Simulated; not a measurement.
Structure: TcS2 (P-1) from a database of computed structures, at its r2SCAN+rVV10 minimum. Space group P-1 (No. 2), triclinic; a = 6.372 Å, b = 6.472 Å, c = 6.710 Å, α = 63.3°, β = 76.5°, γ = 61.1° in the conventional setting, 18.03 Å³ an atom. Tc has 6 S at 2.32–2.46 Å and 3 Tc at 2.69–2.80 Å; Tc has 6 S at 2.29–2.52 Å and 2 Tc at 2.78–2.80 Å; S has 3 Tc at 2.45–2.46 Å; S has 3 Tc at 2.36–2.52 Å; S has 3 Tc at 2.32–2.33 Å; S has 3 Tc at 2.29–2.41 Å.

```cif
data_structure
_symmetry_space_group_name_H-M 'P 1'
_symmetry_Int_Tables_number 1
_cell_length_a 6.3717
_cell_length_b 6.4720
_cell_length_c 6.7100
_cell_angle_alpha 63.280
_cell_angle_beta 76.496
_cell_angle_gamma 61.091
_cell_volume 216.31
loop_
_atom_site_label
_atom_site_type_symbol
_atom_site_fract_x
_atom_site_fract_y
_atom_site_fract_z
_atom_site_occupancy
Tc1 Tc 0.51141 0.28595 0.50233 1
Tc2 Tc 0.48859 0.71405 0.49767 1
Tc3 Tc 0.93760 0.30889 0.50868 1
Tc4 Tc 0.06240 0.69111 0.49132 1
S1 S 0.32111 0.18505 0.30327 1
S2 S 0.67889 0.81495 0.69673 1
S3 S 0.85701 0.16999 0.27734 1
S4 S 0.14299 0.83001 0.72266 1
S5 S 0.36114 0.68975 0.21410 1
S6 S 0.63886 0.31025 0.78590 1
S7 S 0.82439 0.71785 0.24210 1
S8 S 0.17561 0.28215 0.75790 1
```

3 runs of the program on this cell differ in the functional (and in the settings that go with it). Levels are in eV from each run's valence top; v1 is the last filled band, c1 the first empty one.

Run A, mean stress +1.2 GPa (compression positive):
```tsv
point	v2	v1	c1	c2
Γ	-0.32	-0.20	1.23	1.42
X	-0.55	-0.07	1.09	1.40
Y	-0.50	-0.45	1.19	1.30
```

Run B, mean stress -2.6 GPa (compression positive):
```tsv
point	v2	v1	c1	c2
Γ	-0.39	-0.18	2.34	2.67
X	-0.62	-0.12	2.22	2.63
Y	-0.58	-0.48	2.39	2.49
```

Run C, mean stress -2.6 GPa (compression positive):
```tsv
point	v2	v1	c1	c2
Γ	-0.38	-0.17	1.67	1.98
X	-0.60	-0.12	1.55	1.94
Y	-0.57	-0.47	1.70	1.79
```

Problem. Match the runs to r2SCAN, HSE06, PBE0.

Solution. A is r2SCAN, B is PBE0, C is HSE06. In order of the gap: r2SCAN 1.03, HSE06 1.51, PBE0 2.20 eV.

(Simulation; spin polarisation is off.)

The stress of a hybrid is loosely converged in these runs.

The meshes of the hybrids are coarse, so their gaps aren't converged to the digits shown.

Cost: 6 timed runs behind this (inputs of 12 atoms) took 23 s to 4.4 min of wall time each (median 1.9 min), on one NVIDIA H100 GPU, with 2 threads of AMD EPYC 7R13 (Zen 3). Among them: r2SCAN single point, 23 s; PBE band structure, 30 s; r2SCAN+rVV10 relaxation, 86 s; HSE06 single point, 3.9 min; PBE0 single point, 4.4 min. This isn't a like-for-like benchmark. The hosts were shared, and the program was a development build.
